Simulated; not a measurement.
The system is ScB2.

```
Sc B
1.0
     3.15000    0.00000    0.00000
    -1.57500    2.72798    0.00000
     0.00000    0.00000    3.52000
Sc B
1 2
Cartesian
  0.0000 0.0000 0.0000
  1.5750 0.9093 1.7600
  0.0000 1.8187 1.7600
```

```yaml
Program: an electronic-structure code
Task: relaxation of cell and atoms
Functional: PBEsol
Potentials_or_basis: built-in PAW
Cutoff: "420 eV (not typed: the program's choice for these potentials)"
k_mesh: 10 × 10 × 8
Occupations: fermi-dirac, width 0.05 eV
Spin: no spin polarisation
```

At the start: volume 10.08 Å³/atom.

Where does the relaxation end?

It ends after 5 steps and the volume is 9.83 Å³/atom (-2.5 %); space group P6/mmm (No. 191, to 0.05 Å).

Step by step:
```tsv
step	energy change (eV)	largest force (eV/Å)	volume (Å³)
1	0.0000	0.0000	30.25
2	-0.0115	0.0000	29.43
3	-0.0121	0.0000	29.46
4	-0.0125	0.0000	29.49
5	-0.0118	0.0000	29.49
```

Final structure:
```
Sc B
1.0
     3.12532    0.00000    0.00000
    -1.56266    2.70661    0.00000
     0.00000    0.00000    3.48645
Sc B
1 2
Direct
  0.00000 0.00000 0.00000
  0.66667 0.33333 0.50000
  0.33333 0.66667 0.50000
```

Caveat: the plane-wave basis is chosen anew once the cell has moved, so the energies of steps on either side of that aren't comparable; the PAW data sets come from PBE, with cores solved anew for the run's functional, which leaves a small shift of forces and pressure.

Timing: the PBEsol cell relaxation behind this (3 atoms in its input) needed 5.8 s of wall time on 2 threads of Arm Neoverse V1, with a peak memory of 0.33 GiB. Launch command: `dft run input.yaml --threads 2 --pin off --max-ram 5632MiB --backend cpu --events-out ev --progress --plain --runs-dir out`. The host was shared with other jobs. The program was a development build.
